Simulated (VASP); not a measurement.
# GaSb: energy and pressure at two fixed cells

GaSb, R3m (no. 160), 2 atoms in the cell. CX exchange with PBE correlation; PAW potentials Sb, Ga_d (PBE set).

The cell is changed on purpose: last atom moved by 0.05 Å along a1+a2+a3.

Second cell: the displaced cell, volume scaled by 1.03.

## Input

INCAR:
```
SYSTEM = GaSb
PREC     = Accurate       ! precision mode
ENCUT    = 800            ! plane-wave cutoff, eV
EDIFF    = 1E-8           ! SCF threshold, eV
ISMEAR   = 0              ! smearing method
SIGMA    = 0.02           ! smearing width, eV
LREAL    = .False.        ! projectors in reciprocal space
LASPH    = .True.         ! aspherical terms in the spheres
GGA_COMPAT= .False.      
ALGO     = Normal         ! electronic algorithm
NELM     = 150            ! most SCF steps
ISIF     = 2              ! what is computed and relaxed
LWAVE    = .False.        ! write WAVECAR
LCHARG   = .False.        ! write CHGCAR
GGA      = CX             ! functional
NBANDS   = 16             ! bands
KPAR     = 2            
ADDGRID  = .True.        
```

KPOINTS:
```
Automatic mesh
0
Gamma
  10 10 10
  0 0 0
```

POSCAR.step1:
```
GaSb
1.0
    0.0000000000      3.0892890986      3.0892890986
    3.0892890986      0.0000000000      3.0892890986
    3.0892890986      3.0892890986      0.0000000000
Sb Ga
1 1
Direct
    0.7500000000      0.7500000000      0.7500000000
    0.0047184600      0.0047184600      0.0047184600
```

POSCAR.step2:
```
GaSb
1.0
    0.0000000000      3.0590000000      3.0590000000
    3.0590000000      0.0000000000      3.0590000000
    3.0590000000      3.0590000000      0.0000000000
Sb Ga
1 1
Direct
    0.7500000000      0.7500000000      0.7500000000
    0.0047184600      0.0047184600      0.0047184600
```

Commands (each step's output is kept before the next begins):
```
cat potpaw_PBE.64/Sb/POTCAR potpaw_PBE.64/Ga_d/POTCAR > POTCAR
cp POSCAR.step1 POSCAR
mpirun -np 2 vasp_std > vasp.out
rm WAVECAR CHG
cp POSCAR.step2 POSCAR
mpirun -np 2 vasp_std > vasp.out
```

## Result

- Energy of the cell in POSCAR.step1 less that of the cell in POSCAR.step2 (eV/atom): 0.0086
- Pressure on the cell in POSCAR.step2 (GPa): -0.9
- Gap of the cell in POSCAR.step2 on the mesh (eV): 0.07

POSCAR.step1 is the displaced cell, volume scaled by 1.03; POSCAR.step2 is the given cell with its last atom moved by 0.05 A along a1+a2+a3, and the other values belong to it.

Limits: Spin-orbit coupling is left out, and with elements this heavy it changes the gap; one atom is displaced by 0.05 Å on purpose; pressure, forces and gap belong to that cell (POSCAR.step2), and the energy difference is that of POSCAR.step1 less this one; the gap is that of the mesh's own k points, so odd and even meshes can disagree.

VASP 6.6.1 took 200 s on 2 cores (Intel Xeon Platinum 8375C @ 2.90GHz (Ice Lake)), a shared host.
